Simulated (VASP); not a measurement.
# Relaxation of the cell: compounds in the zincblende structure

PBE, VASP 6.6.1. ENCUT (eV): 600. Cutoff, mesh and other numerical settings are chosen for each system.

| System | k mesh | Volume (Å³) |
|---|---|---|
| AlN | 10 × 10 × 10 | 21.295 |
| GaN | 10 × 10 × 10 | 24.124 |
| AlP | 8 × 8 × 8 | 41.725 |
| GaP | 8 × 8 × 8 | 42.363 |
| AlAs | 8 × 8 × 8 | 47.099 |
| GaAs | 8 × 8 × 8 | 47.807 |
| InAs | 8 × 8 × 8 | 59.894 |
| GaSb | 8 × 8 × 8 | 60.271 |
| CdTe | 7 × 7 × 7 | 72.610 |
| HgTe | 7 × 7 × 7 | 73.696 |

## Input for AlP

INCAR:
```
PREC = Accurate
ENCUT = 600
EDIFF = 1E-7
ISMEAR = 0
SIGMA = 0.02
LREAL = F
LASPH = T
ALGO = Normal
NELM = 100
ISIF = 3
LWAVE = F
LCHARG = F
IBRION = 2
NSW = 30
EDIFFG = -0.005
```

KPOINTS:
```
k-points
0
Gamma
  8 8 8
```

POSCAR:
```
AlP
1.0
    0.0000000000      2.7252500000      2.7252500000
    2.7252500000      0.0000000000      2.7252500000
    2.7252500000      2.7252500000      0.0000000000
Al P
1 1
Direct
    0.0000000000      0.0000000000      0.0000000000
    0.7500000000      0.7500000000      0.7500000000
```

Commands:
```
cat potpaw_PBE.64/Al/POTCAR potpaw_PBE.64/P/POTCAR > POTCAR
mpirun -np 1 vasp_std > vasp.out
```

Timing: 10 timed runs behind this (PBE cell relaxation; inputs of 2 atoms) took 17 to 90 s of wall time each (median 31 s), on one MPI rank of various AMD EPYC and Intel Xeon processors. The hosts were shared with other jobs, which can slow a run.
